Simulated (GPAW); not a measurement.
# Sm (P6_3/mmc) in GPAW: notebook

Aim: see how the results for Sm move with the level of theory and the settings. Levels: PBE+D4, PBE. Tasks: relaxation of cell and atoms, single point.

Program: GPAW 26.7.0. These are calculated values, not measurements. Logs are shortened: lines on timing, memory, paths and dates and some standing lists are left out, and cuts for length are marked. The log counts tension as positive stress, the text compression.

**1. Starting point**

Symmetry: P6_3/mmc, No. 194, hexagonal system. The conventional cell has a = 3.644 Å, b = 3.644 Å, c = 5.876 Å, α = 90.00°, β = 90.00°, γ = 120.00°. Sm (site symmetry -6m2) has 12 Sm at 3.61 to 3.64 Å as nearest neighbours.

This isn't the form of Sm at room conditions, which is rhombohedral.

**2. Relaxation of cell and atoms, PBE+D4, collinear spin, ferromagnetic start**

File run.py:

```python
from ase.calculators.mixing import SumCalculator
from ase.filters import FrechetCellFilter
from ase.io import read, write
from ase.optimize import LBFGS
from dftd4.ase import DFTD4
from gpaw import GPAW, PW

atoms = read('Sm.cif')
atoms.set_initial_magnetic_moments([5.0, 5.0])

calc = GPAW(mode=PW(800),
            xc='PBE',
            kpts={'size': (5, 5, 3), 'gamma': True},
            occupations={'name': 'fermi-dirac', 'width': 0.05},
            nbands=34,
            convergence={'density': 1e-05, 'energy': 1e-05},
            maxiter=150,
            txt='gpaw.txt')
atoms.calc = SumCalculator([calc, DFTD4(method='pbe')])
opt = LBFGS(FrechetCellFilter(atoms), trajectory='relax.traj', logfile='-')
done = opt.run(fmax=0.02, steps=40)
calc.write('gs.gpw')
write('result.traj', atoms)
print('Converged:', done)
print('Cell:', atoms.cell.cellpar().round(4))
print('Volume:', round(atoms.get_volume(), 4))
print(atoms.get_scaled_positions().round(5))
```

File Sm.cif:

```cif
data_Sm
_cell_length_a 3.64400000
_cell_length_b 3.64400000
_cell_length_c 5.87600000
_cell_angle_alpha 90.00000000
_cell_angle_beta 90.00000000
_cell_angle_gamma 120.00000000
_space_group_name_H-M_alt 'P6_3/mmc'
_space_group_name_Hall '-P 6c 2c'
_space_group_IT_number 194
loop_
_space_group_symop_operation_xyz
'x,y,z'
'-x,-y,-z'
'x-y,x,z+1/2'
'-x+y,-x,-z+1/2'
'-y,x-y,z'
'y,-x+y,-z'
'-x,-y,z+1/2'
'x,y,-z+1/2'
'-x+y,-x,z'
'x-y,x,-z'
'y,-x+y,z+1/2'
'-y,x-y,-z+1/2'
'-y,-x,-z+1/2'
'y,x,z+1/2'
'-x,-x+y,-z'
'x,x-y,z'
'-x+y,y,-z+1/2'
'x-y,-y,z+1/2'
'y,x,-z'
'-y,-x,z'
'x,x-y,-z+1/2'
'-x,-x+y,z+1/2'
'x-y,-y,-z'
'-x+y,y,z'
loop_
_atom_site_label
_atom_site_type_symbol
_atom_site_symmetry_multiplicity
_atom_site_Wyckoff_symbol
_atom_site_fract_x
_atom_site_fract_y
_atom_site_fract_z
_atom_site_occupancy
Sm1 Sm 2 c 0.6666666667 0.3333333333 0.7500000000 1
```

Potentials or basis: GPAW PAW data sets (gpaw-data 1.2.1), pw.

Run with:

```bash
OMP_NUM_THREADS=1 python run.py
```

gpaw.txt:

```text
__  _  _
 | _ |_)|_||  |
 |__||  | ||/\| - 26.7.0

Input parameters:
  mode=PW(ecut=800.0),
  convergence={'density': 1e-05, 'energy': 1e-05},
  kpts=MonkhorstPack(size=(5, 5, 3), gamma=True),
  maxiter=150,
  nbands=34,
  occupations=Occupations(name='fermi-dirac', width=0.05),
  xc=XC(name='PBE')

Diagonalizing LCAO Hamiltonian
Converting LCAO to pw mode

           Sm

        Sm

Atoms  # Å, Bohr magnetons
|   | symbol |         x |        y |        z |    initial magnetic moments |
|---|--------|-----------|----------|----------|-----------------------------|
| 0 |     Sm |  1.822000 | 1.051932 | 4.407000 | ( 0.0000,  0.0000,  5.0000) |
| 1 |     Sm | -0.000000 | 2.103864 | 1.469000 | ( 0.0000,  0.0000,  5.0000) |

Unit cell  # Å
| periodic |         x |        y |        z |  lengths |     angles |
|----------|-----------|----------|----------|----------|------------|
|      yes |  3.644000 | 0.000000 | 0.000000 | 3.644000 |  90.000000 |
|      yes | -1.822000 | 3.155797 | 0.000000 | 3.644000 |  90.000000 |
|      yes |  0.000000 | 0.000000 | 5.876000 | 5.876000 | 120.000000 |

Number of symmetries: 12
Symmetry operations  # r_c * U_cc + t_c -> r_c
|    | kind |            matrix            |
|----|------|------------------------------|
|  0 |  σ   |  1, 1, 0,  0,-1, 0,  0, 0, 1 |
|  1 |  S6  |  1, 1, 0, -1, 0, 0,  0, 0,-1 |
|  2 |  E   |  1, 0, 0,  0, 1, 0,  0, 0, 1 |
|  3 |  C2  |  1, 0, 0, -1,-1, 0,  0, 0,-1 |
|  4 |  C2  |  0, 1, 0,  1, 0, 0,  0, 0,-1 |
|  5 |  C3  |  0, 1, 0, -1,-1, 0,  0, 0, 1 |
|  6 |  S6  |  0,-1, 0,  1, 1, 0,  0, 0,-1 |
|  7 |  σ   |  0,-1, 0, -1, 0, 0,  0, 0, 1 |
|  8 |  σ   | -1, 0, 0,  1, 1, 0,  0, 0, 1 |
|  9 |  i   | -1, 0, 0,  0,-1, 0,  0, 0,-1 |
| 10 |  C3  | -1,-1, 0,  1, 0, 0,  0, 0, 1 |
| 11 |  C2  | -1,-1, 0,  0, 1, 0,  0, 0,-1 |

BZ-sampling:
  Number of BZ points: 75
  Number of IBZ points: 12

  Monkhorst-Pack size: [5, 5, 3]
  Monkhorst-Pack shift: [0, 0, 0]

K-points  # in reciprocal-cell coordinates
|     |                                coordinates |     weight |
|-----|--------------------------------------------|------------|
|   0 | (  0.00000000,   0.00000000,   0.00000000) | 0.01333333 |
|   1 | (  0.00000000,   0.00000000,   0.33333333) | 0.02666667 |
|   2 | (  0.20000000,   0.00000000,  -0.33333333) | 0.08000000 |
|   3 | (  0.20000000,   0.00000000,   0.00000000) | 0.08000000 |
|   4 | (  0.20000000,   0.00000000,   0.33333333) | 0.08000000 |
|   5 | (  0.40000000,  -0.20000000,   0.00000000) | 0.08000000 |
|   6 | (  0.40000000,  -0.20000000,   0.33333333) | 0.16000000 |
|   7 | (  0.40000000,   0.00000000,  -0.33333333) | 0.08000000 |
|   8 | (  0.40000000,   0.00000000,   0.00000000) | 0.08000000 |
|   9 | (  0.40000000,   0.00000000,   0.33333333) | 0.08000000 |
| ... |                                            |            |
|  11 | (  0.40000000,   0.40000000,   0.33333333) | 0.16000000 |

Plane wave coefficients: 3525
Cutoff: 800.0 eV

Spin-components: 2 (collinear spins)
Bands:           34
Projectors:      16
Spin-degeneracy: 1
Datatype:        complex128

Parallelization:
  kpt:    1
  domain: 1
  band:   1

Density:
  Valence electrons: 32.0
  Components: 2
  Grid points: [24 24 40]
  Charge: 0.0  # |e|

Potential:
  Grid points: [24 24 40]

species:
  Sm:
    name:    Samarium
    Z:       62.0
    valence: 16
    core:    46
    charge:  0.0  # [|e|]
    compensation charges:
      type: gauss
      rc: 0.35  # [Å]
      lmax: 2
    cutoffs:
      filter: 1.17  # [Å]
      core: 1.94  # [Å]
    projectors
[... 85 lines left out ...]
dipole moment: (0.000000, 0.000001, 0.000001)  # |e|*Ang

Total magnetic moment: (0.000000, 0.000000, 12.806049)

Local magnetic moments
|        x |        y |        z |
|----------|----------|----------|
| 0.000000 | 0.000000 | 5.613760 |  # Sm   0
| 0.000000 | 0.000000 | 5.613760 |  # Sm   1

Fermi level: 8.775
Eigenvalues  # (at kpt = [0.000, 0.000, 0.000])
| band index |      eig [eV] | occ [0-1] |      eig [eV] | occ [0-1] |
|------------|---------------|-----------|---------------|-----------|
|          0 |       -31.161 |     1.000 |       -28.475 |     1.000 |
|        ... |               |           |               |           |
|          8 |         4.320 |     1.000 |         5.419 |     1.000 |
|          9 |         6.717 |     1.000 |         7.855 |     1.000 |
|         10 |         8.365 |     1.000 |        11.359 |     0.000 |
|         11 |         8.405 |     0.999 |        11.569 |     0.000 |
|         12 |         8.466 |     0.998 |        11.624 |     0.000 |
|         13 |         8.561 |     0.987 |        11.624 |     0.000 |
[... 8 lines left out ...]
|         22 |         8.820 |     0.291 |        12.407 |     0.000 |
|         23 |         8.829 |     0.253 |        12.837 |     0.000 |
|        ... |               |           |               |           |
|         33 |        14.361 |     0.000 |        15.693 |     0.000 |

No gap
No difference between direct/indirect transitions

Stress tensor  # eV/Ang^3
|         x |         y |         z |
|-----------|-----------|-----------|
| -0.017182 |  0.000000 |  0.000000 |
|  0.000000 | -0.017182 |  0.000000 |
|  0.000000 |  0.000000 | -0.018624 |

Forces  # eV/Ang
|       x |        y |        z |
|---------|----------|----------|
| 0.00000 |  0.00000 |  0.00055 |  # Sm   0
| 0.00000 | -0.00000 | -0.00055 |  # Sm   1

Interpolating wave functions to new cell

           Sm

        Sm

Atoms  # Å, Bohr magnetons
|   | symbol |         x |        y |        z |    initial magnetic moments |
|---|--------|-----------|----------|----------|-----------------------------|
| 0 |     Sm |  1.826371 | 1.054456 | 4.419126 | ( 0.0000,  0.0000,  5.6138) |
| 1 |     Sm | -0.000000 | 2.108911 | 1.473032 | ( 0.0000,  0.0000,  5.6138) |

Unit cell  # Å
| periodic |         x |         y |         z |  lengths |     angles |
|----------|-----------|-----------|-----------|----------|------------|
|      yes |  3.652741 | -0.000000 | -0.000000 | 3.652741 |  90.000000 |
|      yes | -1.826371 |  3.163367 | -0.000000 | 3.652741 |  90.000000 |
|      yes | -0.000000 | -0.000000 |  5.892158 | 5.892158 | 120.000000 |

Number of symmetries: 12
Symmetry operations  # r_c * U_cc + t_c -> r_c
|    | kind |            matrix            |
|----|------|------------------------------|
|  0 |  σ   |  1, 1, 0,  0,-1, 0,  0, 0, 1 |
|  1 |  S6  |  1, 1, 0, -1, 0, 0,  0, 0,-1 |
|  2 |  E   |  1, 0, 0,  0, 1, 0,  0, 0, 1 |
|  3 |  C2  |  1, 0, 0, -1,-1, 0,  0, 0,-1 |
|  4 |  C2  |  0, 1, 0,  1, 0, 0,  0, 0,-1 |
|  5 |  C3  |  0, 1, 0, -1,-1, 0,  0, 0, 1 |
|  6 |  S6  |  0,-1, 0,  1, 1, 0,  0, 0,-1 |
|  7 |  σ   |  0,-1, 0, -1, 0, 0,  0, 0, 1 |
|  8 |  σ   | -1, 0, 0,  1, 1, 0,  0, 0, 1 |
|  9 |  i   | -1, 0, 0,  0,-1, 0,  0, 0,-1 |
| 10 |  C3  | -1,-1, 0,  1, 0, 0,  0, 0, 1 |
| 11 |  C2  | -1,-1, 0,  0, 1, 0,  0, 0,-1 |

BZ-sampling:
  Number of BZ points: 75
  Number of IBZ points: 12

  Monkhorst-Pack size: [5, 5, 3]
  Monkhorst-Pack shift: [0, 0, 0]

K-points  # in reciprocal-cell coordinates
|     |                                coordinates |     weight |
|-----|--------------------------------------------|------------|
|   0 | (  0.00000000,   0.00000000,   0.00000000) | 0.01333333 |
|   1 | (  0.00000000,   0.00000000,   0.33333333) | 0.02666667 |
|   2 | (  0.20000000,   0.00000000,  -0.33333333) | 0.08000000 |
|   3 | (  0.20000000,   0.00000000,   0.00000000) | 0.08000000 |
|   4 | (  0.20000000,   0.00000000,   0.33333333) | 0.08000000 |
|   5 | (  0.40000000,  -0.20000000,   0.00000000) | 0.08000000 |
|   6 | (  0.40000000,  -0.20000000,   0.33333333) | 0.16000000 |
|   7 | (  0.40000000,   0.00000000,  -0.33333333) | 0.08000000 |
|   8 | (  0.40000000,   0.00000000,   0.00000000) | 0.08000000 |
|   9 | (  0.40000000,   0.00000000,   0.33333333) | 0.08000000 |
| ... |                                            |            |
|  11 | (  0.40000000,   0.40000000,   0.33333333) | 0.16000000 |

Plane wave coefficients: 3543
Cutoff: 800.0 eV

Spin-components: 2 (collinear spins)
Bands:           34
Projectors:      16
Spin-degeneracy: 1
Datatype:        complex128
[... 580 lines left out ...]
Local magnetic moments
|        x |        y |        z |
|----------|----------|----------|
| 0.000000 | 0.000000 | 5.647578 |  # Sm   0
| 0.000000 | 0.000000 | 5.647578 |  # Sm   1

Fermi level: 7.876
Eigenvalues  # (at kpt = [0.000, 0.000, 0.000])
| band index |      eig [eV] | occ [0-1] |      eig [eV] | occ [0-1] |
|------------|---------------|-----------|---------------|-----------|
|          0 |       -32.107 |     1.000 |       -29.395 |     1.000 |
|        ... |               |           |               |           |
|          8 |         3.441 |     1.000 |         4.567 |     1.000 |
|          9 |         5.910 |     1.000 |         7.032 |     1.000 |
|         10 |         7.514 |     0.999 |        10.122 |     0.000 |
|         11 |         7.550 |     0.999 |        10.647 |     0.000 |
|         12 |         7.594 |     0.996 |        10.695 |     0.000 |
|         13 |         7.675 |     0.982 |        10.695 |     0.000 |
[... 8 lines left out ...]
|         22 |         7.906 |     0.352 |        11.485 |     0.000 |
|         23 |         7.914 |     0.317 |        11.908 |     0.000 |
|        ... |               |           |               |           |
|         33 |        13.024 |     0.000 |        14.377 |     0.000 |

No gap
No difference between direct/indirect transitions

Stress tensor  # eV/Ang^3
|         x |         y |         z |
|-----------|-----------|-----------|
| -0.006154 | -0.000000 |  0.000000 |
| -0.000000 | -0.006154 | -0.000000 |
|  0.000000 | -0.000000 | -0.005701 |

Forces  # eV/Ang
|        x |        y |        z |
|----------|----------|----------|
| -0.00000 | -0.00000 | -0.00004 |  # Sm   0
|  0.00000 |  0.00000 |  0.00004 |  # Sm   1

# Writing to gs.gpw (mode='')
```

It took 5.8 min on 1 thread of Arm Neoverse V1, shared host; peak memory 0.37 GiB.

What came out:

```
Free energy                            : -16.4049 eV
Relaxed volume                         : 37.07 Å³/atom
Relaxed cell                           : a = 3.753 Å, b = 3.753 Å, c = 6.078 Å, α = 90.00°, β = 90.00°, γ = 120.00°
Space group after relaxing (to 0.05 Å) : P6_3/mmc (No. 194)
Energy gained by relaxing              : 14.4 meV/atom
Ionic steps                            : 4
Pressure after relaxing                : 0.0 GPa
Band gap on the k mesh                 : none (metal or under the smearing width)
Net moment                             : 13.04 μB per cell
Site moments                           : Sm +5.65 μB
Dispersion energy per atom             : -0.225 eV
```

The path:
```tsv
step	energy change (eV)	largest force (eV/Å)	pressure (GPa)	volume (Å³)
1	0.0000	0.0005	1.67	67.57
2	-0.0047	0.0001	1.51	68.08
3	-0.0287	0.0000	0.15	73.46
4	-0.0287	0.0000	0.00	74.14
```

Final structure:
```xyz
2
Lattice="3.7532 0.0000 0.0000 -1.8766 3.2504 0.0000 0.0000 0.0000 6.0776" Properties=species:S:1:pos:R:3 pbc="T T T"
Sm    1.8766    1.0835    4.5582
Sm    0.0000    2.1669    1.5194
```

Caveat: the k mesh is coarse (spacing up to 0.40 Å⁻¹), so the values aren't converged; one-centre terms of the f shell are cut off; the magnetic or orbital state may not be the lowest; each step starts from the last one's moments, so a moment once lost doesn't come back; the real-space grid changes only in steps as the cell moves; spin-orbit coupling is left out, which moves the levels of the heavy elements; pairwise dispersion overbinds metals, which lowers pressure and volume. The state reached can hang on the start; a lower one may exist.

[end of part 1 of 2]
